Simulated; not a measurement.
**Ir: a γ-surface, part 1 of 2**

Aim: for Ir, map the stacking-fault energy over a (1 1 1) plane.

Program: an electronic-structure code. Level of theory: DFT PBEsol, scalar-relativistic, plane waves, PAW, unless a step's input says otherwise. These are calculated values, not measurements.

1 further run of the same task is left out (it didn't finish).

**What is known from experiment.**

Iridium (fcc metal, Fm-3m): electronic spectra and dielectric response

Iridium is a face-centred cubic metal held together largely by a broad, partly filled 5d band that crosses the Fermi level, so its low-energy optical response joins free-carrier and interband parts. Reflectivity of a sputtered polycrystalline film on oxidised silicon at room temperature, analysed by Kramers–Kronig transformation and Drude–Lorentz fitting, gives a bound-charge dielectric constant at zero frequency of 48 ± 10 [3]. This excludes the Drude term and corresponds to the interband part of a calculated response. Because the crystal is cubic, the film gives the same optical information as a single crystal [3]. The interband absorption peaks include those at 1.0, 1.9, 3.1 and 4.2 eV; they are assigned to transitions from occupied to empty 5d bands with the help of a calculated density of states [3].

Valence-band photoemission on iridium powder places the d-band centre at −3.99 eV relative to the Fermi level [4]. The spectrum samples occupied states only, so a centre taken over the whole d band would lie higher.

The empty 5d states appear at the L₃ edge. The fitted white-line maximum of a powder at room temperature is at 11218.1 ± 0.1 eV [1], while the first derivative for a metal foil gives a threshold of 11215.8 eV [2]. The two mark different points of the edge and need not coincide.

For the metallic component of the 4f₇/₂ and 4f₅/₂ core levels, photoemission gives about 61.0 and 64.0 eV in an anodised Ir(Ni) film on glassy carbon [5], and 60.8 and 63.8 eV in a partly oxidised film grown by atomic layer deposition on NiO/Ni/ZrO₂/n-Si [6]. The spin-orbit splitting is 3.0 eV in both.

Sources

[1] "Spin-Orbit Coupling in Iridium-Based 5d Compounds Probed by X-ray Absorption Spectroscopy" (2012, arXiv:1205.6540)
[2] "Iridium Single Atoms to Nanoparticles: Nurturing the Local Synergy with Cobalt‐Oxide Supported Palladium Nanoparticles for Oxygen Reduction Reaction" (2024, doi:10.1002/advs.202404076)
[3] "Dielectric constants of Ir, Ru, Pt, and IrO2: Contributions from bound charges" (2006, arXiv:cond-mat/0607027)
[4] "Sub-10-nm-sized Au@AuxIr1−x metal-core/alloy-shell nanoparticles as highly durable catalysts for acidic water splitting" (2024, doi:10.1093/nsr/nwae056)
[5] "Oxygen Evolution Reaction at IrO2/Ir(Ni) Film Electrodes Prepared by Galvanic Replacement and Anodization: Effect of Precursor Ni Film Thickness" (2019, doi:10.3390/molecules24112095)
[6] "Atomically dispersed iridium catalysts on silicon photoanode for efficient photoelectrochemical water splitting" (2023, doi:10.1038/s41467-023-36335-0)

This is context; the session makes no direct comparison.

## 1. The structure to begin with

Symmetry: Fm-3m, No. 225, cubic system. Conventional cell: a = 3.839 Å, b = 3.839 Å, c = 3.839 Å, α = 90.00°, β = 90.00°, γ = 90.00°. Ir (site symmetry m-3m) has 12 Ir at 2.71 Å in its first shell of neighbours.

Structure file:

```cif
data_structure
_symmetry_space_group_name_H-M 'Fm-3m'
_symmetry_Int_Tables_number 225
_cell_length_a 3.8394
_cell_length_b 3.8394
_cell_length_c 3.8394
_cell_angle_alpha 90.000
_cell_angle_beta 90.000
_cell_angle_gamma 90.000
_cell_volume 56.60
loop_
_atom_site_label
_atom_site_type_symbol
_atom_site_symmetry_multiplicity
_atom_site_Wyckoff_symbol
_atom_site_fract_x
_atom_site_fract_y
_atom_site_fract_z
_atom_site_occupancy
Ir1 Ir 4 a 0.00000 0.00000 0.00000 1
```

No relaxation comes first: the listed cell is the starting point.

## 2. Zero of energy

The cell is repeated 6 times, 6 atoms in all. The reference gives a free energy of -70794.2424 eV, pressure -2.70 GPa, largest force 0.000 eV/Å and gap on the mesh none (metal). It was computed beforehand with the settings of the runs below.

## 3. Next: a γ-surface

The cut lies on the cell's a–b face, a (1 1 1) plane of area 6.38 Å², between layers 2.22 Å apart (Ir below, Ir above); the cell is 13.3 Å thick. Vector c is tilted by p·a + q·b with the atoms' Cartesian places fixed: one unrelaxed fault per cell.

## 4. p = 0.000, q = 0.333

Input file input.yaml:

```yaml
crystal:
  lattice:
    - [1.9197, -1.9197, 0.0]
    - [1.9197, 0.0, -1.9197]
    - [8.3187, 7.6788, 7.0389]
  atoms:
    - { symbol: Ir, position: [0.6666666667, 0.6388944444, 0.0833166667] }
    - { symbol: Ir, position: [0.0, -0.30555, 0.91665] }
    - { symbol: Ir, position: [0.3333333333, 0.2500055556, 0.2499833333] }
    - { symbol: Ir, position: [0.6666666667, 0.4722277778, 0.5833166667] }
    - { symbol: Ir, position: [0.0, -0.1388833333, 0.41665] }
    - { symbol: Ir, position: [0.3333333333, 0.0833388889, 0.7499833333] }
basis:
  ecutwfc: 420
kpoints:
  mp_grid: { grid: [20, 20, 4] }
hamiltonian:
  xc: pbesol
scf:
  occupations: { method: gaussian, width: 0.15 }
output:
  forces: true
  stress: true
  eigenvalues: true
  write_density: true
  write_potential: true
  elf: true
  volumetric_format: npy
```

Launch:

```sh
$ dft run input.yaml --threads 2 --pin off --max-ram 5120MiB --backend cpu --events-out ev --progress --plain --runs-dir out
```

What it wrote:

```text
Warning: RAYON_NUM_THREADS=2 ignored (pool sized by the plan → 2); use --threads N
Engine: dft, aarch64-unknown-linux-gnu
Pseudopotentials: kind: paw
Pseudopotential: Ir, paw, valence charge 17, recommended cutoff 420 eV (normal), Ir.paw
Functional definition: PBEsol
  exchange = pbesol_x
  correlation = pbesol_c
Crystal: 6 atoms, lattice volume = 84.895 Å³
Basis set: ecut = 420 eV, 1681 PW (Γ), exchange–correlation on 40×40×180 points (8 copies of the dense FFT grid, shifted against one another)
Bands: 62, of which v1, the nominal top of the filled ones, is band 51 counted from 1 (50 counted from 0)
Symmetry: 2 space group operations
Space group: P-1 (ITA 2), of the structure as read, at distance tolerance 4.4e-5 Å
k-points: 804 of 1600
Non-local potential: Ir, projectors of the file, l = 0: 3, l = 1: 2, l = 2: 2, l = 3: 1
PAW form: soft (Blöchl's): semilocal exchange-correlation on the pseudo side does not see the compensation charge
PAW frozen core: Ir, regenerated for the run's functional, and the local potential with it (the file was generated under x = pbe(κ = 0.804, μ = 0.2195149727645171), c = pbe(β = 0.06672455060314922))
PAW one-centre angular grid: Ir, 590 points (default); XC on 64 Gauss nodes
Initial density: superposition of atomic densities (neutral atoms: chi_scale 0, normalization atom), corrected by the library's trained network
Initial wavefunctions: pseudopotential atomic-orbital guess
Functional: x = pbesol(κ = 0.804, μ = 0.12345679012345678), c = pbesol(β = 0.046)
SCF iter   1: F=—  HF=-70793.605720 eV  |F-HF|=—  |Δ(HF+E_count)|=         —  Δρ=1.65e-2  dr2=2.86e0  ethr=1.77e-3  ⟨swp⟩=5.5  Hψ=164393  notcnv=0  defer=67
preconditioner: auto → Kerker (q_TF=auto, 2.813 Å⁻¹)  [metal: Δε(μ)=0.003 eV  Ē_g=7.504 eV  σ=0.150 eV  W_gap=0.01  n_scr=32 (ndim 8)  ℏωp=29.6 eV  f_vac=0.000  D(μ)=5.43/eV (n_scr^D=68)]
SCF iter   2: F=—  HF=-70793.575168 eV  |F-HF|=—  |Δ(HF+E_count)|=   3.06e-2  Δρ=8.83e-3  dr2=1.11e0  ethr=1.77e-3  ⟨swp⟩=1.0  Hψ=57888  notcnv=0  defer=70
SCF iter   3: F=—  HF=-70793.555623 eV  |F-HF|=—  |Δ(HF+E_count)|=   1.95e-2  Δρ=1.43e-3  dr2=4.16e-2  ethr=1.08e-3  ⟨swp⟩=1.0  Hψ=47611  notcnv=0  defer=70
SCF iter   4: F=—  HF=-70793.553939 eV  |F-HF|=—  |Δ(HF+E_count)|=   1.68e-3  Δρ=3.46e-4  dr2=1.27e-3  ethr=4.08e-5  ⟨swp⟩=1.0  Hψ=47627  notcnv=0  defer=70
SCF iter   5: F=—  HF=-70793.553899 eV  |F-HF|=—  |Δ(HF+E_count)|=   4.06e-5  Δρ=1.04e-4  dr2=1.77e-5  ethr=1.25e-6  ⟨swp⟩=1.1  Hψ=47741  notcnv=0  defer=70
SCF iter   6: F=—  HF=-70793.553956 eV  |F-HF|=—  |Δ(HF+E_count)|=   5.78e-5  Δρ=2.27e-5  dr2=1.55e-6  ethr=1.73e-8  ⟨swp⟩=2.1  Hψ=63629  notcnv=0  defer=76
SCF iter   7: F=—  HF=-70793.553956 eV  |F-HF|=—  |Δ(HF+E_count)|=   1.33e-7  Δρ=4.23e-6  dr2=1.26e-7  ethr=1.52e-9  ⟨swp⟩=1.1  Hψ=47804  notcnv=0  defer=76
SCF iter   8: F=-70793.553956 eV  HF=-70793.553956 eV  |F-HF|=5.57e-9  |Δ(HF+E_count)|=   8.63e-9  Δρ=1.29e-6  dr2=6.11e-9  ethr=9.80e-11  ⟨swp⟩=11.4  Hψ=274728  notcnv=0
SCF 1 converged in 8 iterations: F = -70793.553956 eV  dr2 = 6.11e-9
SCF converged after 8 iterations
Free energy (F): -70793.553956 eV
Harris-Foulkes:  -70793.553956 eV  (|F-HF|=5.57e-9)
Internal energy: -70793.494528 eV  (E = F + TS)
E sigma→0 (E₀):  -70793.524242 eV
Entropy (-TS):   -0.059428 eV (-9.905 meV/atom)
Fermi energy:    25.605994 eV
--- Per-component energies (eV) ---
  E_band       = -512.903308
  E_kinetic    = 3741.298269
  E_local      = -6423.277779  (includes V_loc(G=0)·N_el)
  E_nonlocal   = 455.681736
  E_hartree    = 2459.992585
  E_xc         = -1599.709689
  E_vxc        = -1799.116505  (∫ρ·V_xc dr)
  E_paw        = -54532.680632  (= ΣΔE_a)
  E_vpaw       = -1407.475061  (= ΣTr[D̂ρ^β])
  E_aug_tail   = 0.000310  (compensation charges beyond the density's cutoff)
  E_ewald      = -14896.391036
  E_core_change = 1.591709  (= ΣΔE_core)
  E_smearing   = -0.059428  (= −TS)
  E_closure    = -0.000000  (closes the sum)
  Σ components = -70793.553956   (vs F -70793.553956, Δ=0.00e0)
--- Forces (eV/Å), atoms counted from 1 ---
  atom   1  Ir     0.67742666     2.25618360     1.41483968
  atom   2  Ir    -0.67742666    -2.25618360    -1.41483968
  atom   3  Ir    -0.11666404     0.03057344     0.09071841
  atom   4  Ir     0.07941197    -0.05721889    -0.02192726
  atom   5  Ir    -0.07941197     0.05721889     0.02192726
  atom   6  Ir     0.11666404    -0.03057344    -0.09071841
  max |Σ_I F_I| component: 0.00e0 eV/Å
--- Stress (GPa, compression-positive) ---
       -4.607819       2.548282       0.408736
        2.548282       6.087519       6.596552
        0.408736       6.596552       2.551985
  P = ⅓ Tr σ = 1.3439 GPa (13.439 kbar)
--- Band table (eV; the first three rows and the last of 804) ---
  k-point 0: bands = ["-67.2610", "-67.2519", "-67.2284", "-67.2029", "-67.1616", "-67.0996", "-24.5701", "-24.3666", "-24.3063", "-23.9596", "-23.8543", "-23.8157", "-23.8087", "-23.7982", "-23.7873", "-23.7615", "-23.7539", "-23.7240", "-23.7206", "-23.6973", "-23.6886", "-23.6615", "-23.6028", "-23.5988", "14.4767", "15.6199", "15.6481", "17.3278", "17.4027", "17.5984", "20.5141", "21.2445", "21.5545", "21.6632", "21.7173", "21.7583", "21.8511", "21.8720", "21.8988", "21.9596", "21.9752", "22.0852", "22.1066", "22.1355", "22.1939", "22.4041", "22.5940", "24.0628", "24.1302", "24.3928", "24.3979", "24.4196", "24.7314", "24.7819", "24.8441", "25.4909", "25.5163", "26.1497", "26.2450", "26.5094", "33.0645", "36.7937"]
  k-point 1: bands = ["-67.2607", "-67.2524", "-67.2279", "-67.2032", "-67.1616", "-67.0997", "-24.5612", "-24.4188", "-24.2376", "-24.0165", "-23.8188", "-23.8158", "-23.8085", "-23.7977", "-23.7846", "-23.7615", "-23.7543", "-23.7240", "-23.7205", "-23.6974", "-23.6909", "-23.6616", "-23.6033", "-23.6027", "14.5552", "15.1565", "16.1712", "17.1074", "17.4706", "17.6138", "20.5183", "21.2412", "21.4832", "21.5677", "21.6829", "21.6964", "21.8085", "21.8146", "21.8735", "21.9240", "22.0537", "22.0595", "22.1127", "22.1587", "22.3667", "22.3944", "23.0107", "24.0670", "24.1118", "24.3927", "24.3943", "24.5057", "24.5191", "24.5601", "25.0969", "25.1266", "25.8667", "25.8894", "26.4202", "26.4372", "33.4213", "35.5788"]
  k-point 2: bands = ["-67.2604", "-67.2530", "-67.2275", "-67.2035", "-67.1615", "-67.0997", "-24.5490", "-24.4529", "-24.1682", "-24.0836", "-23.8160", "-23.8092", "-23.8005", "-23.7960", "-23.7747", "-23.7618", "-23.7546", "-23.7240", "-23.7202", "-23.6991", "-23.6932", "-23.6618", "-23.6080", "-23.6027", "14.7699", "14.8042", "16.6856", "16.6993", "17.4893", "17.6274", "20.5237", "21.2178", "21.3304", "21.5580", "21.6787", "21.7305", "21.7324", "21.8563", "21.8828", "21.9489", "21.9650", "22.0866", "22.1529", "22.1673", "22.3333", "22.4342", "23.8130", "23.8278", "24.0896", "24.0981", "24.3958", "24.3969", "24.4236", "24.7480", "24.8113", "25.4625", "25.5108", "26.1917", "26.2458", "26.4967", "34.2266", "34.4871"]
  k-point 803: bands = ["-67.2021", "-67.2012", "-67.1853", "-67.1752", "-67.1147", "-67.0633", "-24.5391", "-24.4739", "-24.4256", "-24.3968", "-24.3565", "-24.3507", "-24.1518", "-24.0359", "-24.0206", "-23.9915", "-23.9627", "-23.9213", "-23.9008", "-23.8762", "-23.8517", "-23.8064", "-23.7412", "-23.6776", "17.6448", "17.7547", "17.9934", "18.0009", "18.4416", "18.5072", "18.7662", "18.7752", "19.5584", "20.4738", "20.6846", "21.4364", "21.6739", "21.8987", "22.0401", "22.2329", "23.5067", "23.6821", "23.9588", "24.2463", "24.8360", "25.3398", "25.8754", "26.1633", "26.5784", "26.6073", "26.7403", "26.7639", "26.9195", "26.9982", "27.7413", "27.7640", "28.4558", "28.7923", "29.4105", "29.8554", "32.9467", "33.1411"]
```

Run time: 2.3 min. Hardware: 2 threads of Arm Neoverse V2, shared host; peak memory 2.4 GiB.

Density in a lattice plane of the grid's cell (edges 2.71 and 13.33 Å, at 0.694 of the third edge), which holds Ir.

Values in e/Å³, 12 rows by 6 columns:
```
9.00 6.77 1.34 0.45 1.34 6.78
0.55 0.46 0.35 0.31 0.34 0.46
0.35 0.41 0.73 1.18 0.86 0.46
0.19 0.22 0.34 0.48 0.42 0.27
0.39 0.49 2.05 5.61 4.67 1.31
0.52 0.50 0.46 0.47 0.47 0.47
6.98 6.84 2.22 0.47 0.50 2.37
0.47 0.48 0.34 0.22 0.22 0.31
0.63 0.70 0.52 0.41 0.39 0.45
0.29 0.27 0.33 0.47 0.53 0.41
0.86 0.47 1.76 7.59 8.93 5.47
0.67 0.44 0.36 0.47 0.70 0.80
```
Columns run along the first of these edges and rows up along the second, over one cell in 6 and 12 even steps from the bottom left corner. Atoms in the plane (fractional): Ir at (0.67, 0.08), Ir at (1.00, 0.92).

ELF in the same plane.

Values, 12 rows by 6 columns:
```
0.36 0.65 0.38 0.36 0.38 0.65
0.23 0.24 0.28 0.26 0.30 0.29
0.31 0.32 0.31 0.36 0.32 0.31
0.17 0.19 0.28 0.33 0.31 0.24
0.30 0.28 0.47 0.66 0.63 0.36
0.28 0.29 0.34 0.29 0.30 0.34
0.65 0.66 0.48 0.29 0.29 0.48
0.30 0.31 0.27 0.20 0.19 0.26
0.29 0.29 0.33 0.32 0.30 0.34
0.26 0.24 0.26 0.23 0.25 0.28
0.31 0.34 0.44 0.66 0.46 0.65
0.31 0.28 0.31 0.27 0.32 0.40
```
Columns run along the first of these edges and rows up along the second, over one cell in 6 and 12 even steps from the bottom left corner. Atoms in the plane (fractional): Ir at (0.67, 0.08), Ir at (1.00, 0.92).

Both are smooth fields of the valence electrons: close to the nuclei they are not physical.

## 5. p = 0.333, q = 0.333

Input file input.yaml:

```yaml
crystal:
  lattice:
    - [1.9197, -1.9197, 0.0]
    - [1.9197, 0.0, -1.9197]
    - [8.9586, 7.0389, 7.0389]
  atoms:
    - { symbol: Ir, position: [0.6388944444, 0.6388944444, 0.0833166667] }
    - { symbol: Ir, position: [-0.30555, -0.30555, 0.91665] }
    - { symbol: Ir, position: [0.2500055556, 0.2500055556, 0.2499833333] }
    - { symbol: Ir, position: [0.4722277778, 0.4722277778, 0.5833166667] }
    - { symbol: Ir, position: [-0.1388833333, -0.1388833333, 0.41665] }
    - { symbol: Ir, position: [0.0833388889, 0.0833388889, 0.7499833333] }
basis:
  ecutwfc: 420
kpoints:
  mp_grid: { grid: [20, 20, 4] }
hamiltonian:
  xc: pbesol
scf:
  occupations: { method: gaussian, width: 0.15 }
output:
  forces: true
  stress: true
  eigenvalues: true
```

Launch:

```sh
$ dft run input.yaml --threads 2 --pin off --max-ram 5120MiB --backend cpu --events-out ev --progress --plain --runs-dir out
```

What it wrote, shortened:

```text
[...]
SCF converged after 7 iterations
Free energy (F): -70793.047892 eV
[...]
E sigma→0 (E₀):  -70793.022059 eV
Entropy (-TS):   -0.051666 eV (-8.611 meV/atom)
Fermi energy:    25.604241 eV
[...]
--- Forces (eV/Å), atoms counted from 1 ---
  atom   1  Ir     3.30822106     3.30816768     3.30816768
  atom   2  Ir    -3.30822106    -3.30816768    -3.30816768
  atom   3  Ir     0.04671415     0.04629145     0.04629145
  atom   4  Ir    -0.16347064    -0.16446408    -0.16446408
  atom   5  Ir     0.16347064     0.16446408     0.16446408
  atom   6  Ir    -0.04671415    -0.04629145    -0.04629145
[...]
--- Stress (GPa, compression-positive) ---
        6.705847       9.024052       9.024052
        9.024052       6.693773       9.029252
        9.024052       9.029252       6.693773
  P = ⅓ Tr σ = 6.6978 GPa (66.978 kbar)
--- Band table (eV; the first three rows and the last of 432) ---
[...]
```

Run time: 48 s. Hardware: 2 threads of Arm Neoverse V2, shared host; peak memory 1.5 GiB.

## 6. Point p = 0.667, q = 0.667

Input file input.yaml:

```yaml
crystal:
  lattice:
    - [1.9197, -1.9197, 0.0]
    - [1.9197, 0.0, -1.9197]
    - [10.2384, 6.399, 6.399]
  atoms:
    - { symbol: Ir, position: [0.6111222222, 0.6111222222, 0.0833166667] }
    - { symbol: Ir, position: [-0.6111, -0.6111, 0.91665] }
    - { symbol: Ir, position: [0.1666777778, 0.1666777778, 0.2499833333] }
    - { symbol: Ir, position: [0.2777888889, 0.2777888889, 0.5833166667] }
    - { symbol: Ir, position: [-0.2777666667, -0.2777666667, 0.41665] }
    - { symbol: Ir, position: [-0.1666555556, -0.1666555556, 0.7499833333] }
basis:
  ecutwfc: 420
kpoints:
  mp_grid: { grid: [20, 20, 4] }
hamiltonian:
  xc: pbesol
scf:
  occupations: { method: gaussian, width: 0.15 }
output:
  forces: true
  stress: true
  eigenvalues: true
```

Launch:

```sh
$ dft run input.yaml --threads 2 --pin off --max-ram 5120MiB --backend cpu --events-out ev --progress --plain --runs-dir out
```

What it wrote, shortened:

```text
[...]
SCF converged after 7 iterations
Free energy (F): -70794.081859 eV
[...]
E sigma→0 (E₀):  -70794.050494 eV
Entropy (-TS):   -0.062731 eV (-10.455 meV/atom)
Fermi energy:    25.656010 eV
[...]
--- Forces (eV/Å), atoms counted from 1 ---
  atom   1  Ir     0.14757160     0.14856874     0.14856874
  atom   2  Ir    -0.14757160    -0.14856874    -0.14856874
  atom   3  Ir     0.03403059     0.03358474     0.03358474
  atom   4  Ir     0.05518398     0.05499377     0.05499377
  atom   5  Ir    -0.05518398    -0.05499377    -0.05499377
  atom   6  Ir    -0.03403059    -0.03358474    -0.03358474
[...]
--- Stress (GPa, compression-positive) ---
       -2.114505       0.047584       0.047584
        0.047584      -2.122372       0.031984
        0.047584       0.031984      -2.122372
  P = ⅓ Tr σ = -2.1197 GPa (-21.197 kbar)
--- Band table (eV; the first three rows and the last of 432) ---
[...]
```

It took 55 s on 2 threads of Arm Neoverse V2, shared host; peak memory 1.5 GiB.

## 7. Variant: xc rpbe, n_extra_bands 16

input.yaml, as its differences from that of step 6:

```diff
@@ -17,8 +17,9 @@
 hamiltonian:
-  xc: pbesol
+  xc: rpbe
 scf:
   occupations: { method: gaussian, width: 0.15 }
+  n_extra_bands: 16
 output:
   forces: true
+  eigenvalues: true
   stress: true
-  eigenvalues: true
```

Launch:

```sh
$ dft run input.yaml --threads 2 --pin off --max-ram 5120MiB --backend cpu --events-out ev --progress --plain --runs-dir out
```

What it wrote, shortened:

```text
Warning: crystal.symmetry: narrowed to the stabiliser of the k-point mesh — unitary ops 12 → 4; excluded 8 operations that carry a point of the 20×20×4 mesh (shift [0, 0, 0]) off the mesh (the run samples exactly the mesh kpoints.mp_grid names, as under crystal.symmetry.detect: false, and [...]
Warning: RAYON_NUM_THREADS=2 ignored (pool sized by the plan → 2); use --threads N
scf.n_extra_bands = 16 over 51 filled bands (N_el = 102.0): the run solves 67 bands
[...]
Pseudopotentials: kind: paw
Pseudopotential: Ir, paw, valence charge 17, recommended cutoff 420 eV (normal), Ir.paw
Functional definition: RPBE
[...]
Fermi energy:    25.904857 eV
[...]
--- Forces (eV/Å), atoms counted from 1 ---
  atom   1  Ir     0.14909462     0.15013500     0.15013500
  atom   2  Ir    -0.14909462    -0.15013500    -0.15013500
  atom   3  Ir     0.03525184     0.03468911     0.03468911
  atom   4  Ir     0.05652568     0.05613967     0.05613967
  atom   5  Ir    -0.05652568    -0.05613967    -0.05613967
  atom   6  Ir    -0.03525184    -0.03468911    -0.03468911
[...]
--- Stress (GPa, compression-positive) ---
       13.837672       0.057477       0.057477
        0.057477      13.825817       0.042450
        0.057477       0.042450      13.825817
  P = ⅓ Tr σ = 13.8298 GPa (138.298 kbar)
--- Band table (eV; the first three rows and the last of 432) ---
[...]
```

Wall time 60 s (2 threads of Arm Neoverse V2, shared host); peak memory 1.6 GiB.

```
    run     ending   energy change  pressure (GPa)  gap (eV)  force (eV/Å)  cycles  time
 step 6  converged               -            -2.1      0.00          0.26       7  55 s
variant  converged  not comparable            13.8      0.00          0.26       7  60 s
```

A change of functional puts the total energy on another scale; the pressure goes from -2.1 to 13.8 GPa. At this fixed cell a higher pressure means that this functional prefers a larger volume than the reference.

## 8. p = 0.000, q = 0.167

Input file input.yaml:

```yaml
crystal:
  lattice:
    - [1.9197, -1.9197, 0.0]
    - [1.9197, 0.0, -1.9197]
    - [7.99875, 7.6788, 7.35885]
  atoms:
    - { symbol: Ir, position: [0.6666666667, 0.6527805556, 0.0833166667] }
    - { symbol: Ir, position: [0.0, -0.152775, 0.91665] }
    - { symbol: Ir, position: [0.3333333333, 0.2916694444, 0.2499833333] }
    - { symbol: Ir, position: [0.6666666667, 0.5694472222, 0.5833166667] }
    - { symbol: Ir, position: [0.0, -0.0694416667, 0.41665] }
    - { symbol: Ir, position: [0.3333333333, 0.2083361111, 0.7499833333] }
basis:
  ecutwfc: 420
kpoints:
  mp_grid: { grid: [20, 20, 4] }
hamiltonian:
  xc: pbesol
scf:
  occupations: { method: gaussian, width: 0.15 }
output:
  forces: true
  stress: true
  eigenvalues: true
```

Launch:

```sh
$ dft run input.yaml --threads 2 --pin off --max-ram 5120MiB --backend cpu --events-out ev --progress --plain --runs-dir out
```

What it wrote, shortened:

```text
Warning: RAYON_NUM_THREADS=2 ignored (pool sized by the plan → 2); use --threads N
[...]
Pseudopotentials: kind: paw
Pseudopotential: Ir, paw, valence charge 17, recommended cutoff 420 eV (normal), Ir.paw
Functional definition: PBEsol
[...]
Crystal: 6 atoms, lattice volume = 84.895 Å³
Basis set: ecut = 420 eV, 1673 PW (Γ), exchange–correlation on 40×40×180 points (8 copies of the dense FFT grid, shifted against one another)
[...]
  atom   3  Ir    -0.11634682    -0.00909047     0.09490510
  atom   4  Ir     0.06181290     0.01053677    -0.04562457
  atom   5  Ir    -0.06181290    -0.01053677     0.04562457
  atom   6  Ir     0.11634682     0.00909047    -0.09490510
[...]
--- Stress (GPa, compression-positive) ---
       -6.181258      -1.266219      -0.170884
       -1.266219       0.192027       4.580528
       -0.170883       4.580528       2.199115
  P = ⅓ Tr σ = -1.2634 GPa (-12.634 kbar)
--- Band table (eV; the first three rows and the last of 804) ---
[...]
```

Run time: 90 s. Hardware: 2 threads of Arm Neoverse V2, shared host; peak memory 2.5 GiB.

(Continued in part 2 of 2.)
